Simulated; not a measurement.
## SnAs under changes of volume

One of the cells (22.918 Å³/atom); the others are scaled copies at fixed shape and fractional positions:

```
CELL_PARAMETERS angstrom
0.00000 2.84050 2.84050
2.84050 0.00000 2.84050
2.84050 2.84050 0.00000
ATOMIC_POSITIONS crystal
Sn 0.00000 0.00000 0.00000
As 0.50000 0.50000 0.50000
```

```yaml
Program: an electronic-structure code
Functional: PBE
Potentials_or_basis: all-electron LAPW, scalar-relativistic
Cutoff: 228 eV (chosen from the basis error)
Basis_error_allowed: 0.001 eV/atom
k_mesh: 8 × 8 × 8
Occupations: fermi-dirac, width 0.05 eV
Spin: no spin polarisation
```

```csv
volume (Å³/atom),energy over the lowest point (meV/atom),pressure (GPa)
21.543,?,?
22.002,60.16,8.6
22.460,38.63,6.6
22.918,22.34,4.9
23.377,10.73,3.3
23.835,3.40,1.8
24.294,0.00,0.5
```

Question: What does the run at 21.543 Å³/atom give?

Answer: Energy over the lowest point 87.65 meV/atom; pressure 10.8 GPa.

Worked out: A Birch-Murnaghan fit of order 3 (a polynomial in V^(-2/3)) to the other rows has its minimum at 24.50 Å³/atom, just outside them, with B0 = V·E''(V) = 63 GPa and B' = 4.1. It gives 87.48 meV/atom at 21.543 Å³/atom, against the run's 87.65, and -dE/dV = 10.6 GPa, against 10.8.

Energies are extrapolated to zero smearing.

Timing: 6 timed runs behind this (PBE single point; inputs of 2 atoms) took 8 to 10 s of wall time each (median 8.1 s), on one thread of Arm Neoverse V1. Launch command: `dft run input.yaml --threads 1 --pin off --max-ram 2560MiB --backend cpu --events-out ev --progress --plain --runs-dir out`. The hosts were shared, and the program was a development build.
